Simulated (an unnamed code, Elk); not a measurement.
Core levels of LiF

```
CELL_PARAMETERS angstrom
0.00000 2.01400 2.01400
2.01400 0.00000 2.01400
2.01400 2.01400 0.00000
ATOMIC_POSITIONS crystal
Li 0.00000 0.00000 0.00000
F 0.50000 0.50000 0.50000
```

Atom numbers follow the list: Li1, F2.

The cell is COD entry 1010990, as deposited and not checked against the literature; nothing was relaxed.

All numbers below come from DFT, PBE, all-electron APW+lo, Dirac cores, scalar-relativistic bands in Elk 11.2.3 with local patches.

Numerical set-up: a Γ-centred 10×10×10 k mesh, Fermi–Dirac smearing of 0.0136 eV, R·Kmax = 8 on the mean sphere radius, lmax = 10, no spin polarisation; the unnamed code's LAPW agrees with Elk's plain run of this crystal within 0.15 eV in the gap (where the two part, Elk's levels and gaps are left out).

Levels are Kohn–Sham eigenvalues in eV below the valence-band top. Cores are solved by the Dirac equation on point nuclei, without Breit or QED terms; the bands are scalar-relativistic. These are initial-state values: measured binding energies are usually larger (except deep s levels of the heaviest atoms), while splittings and shifts carry over better.

(1) List the core levels of F2.

Shifts from these values (positive: deeper below the valence-band top) under changes of the run:

| change | F2 1s (eV) |
| --- | --- |
| functional AM05 | ? |
| functional revPBE | ? |
| volume scaled by 1.03 | 0.00 |
| volume scaled by 0.97 | 0.00 |
| volume scaled by 0.94 | +0.01 |
| volume scaled by 0.98 | 0.00 |
| volume scaled by 1.01 | 0.00 |
| volume scaled by 1.04 | -0.01 |
| volume scaled by 0.96 | +0.01 |
| volume scaled by 0.99 | 0.00 |
| volume scaled by 1.02 | 0.00 |
| volume scaled by 1.06 | -0.01 |

(2) What belongs in the row "functional revPBE", column "F2 1s (eV)"?

(3) Fill in "F2 1s (eV)" for the row "functional AM05".

Results:

(1) 1s 650.92.

(2) +0.31.

(3) -3.84.

Wall times with 2 atoms in the input: unnamed code, 3.6 s on one thread (all that its run computed). The unnamed code was a development build.
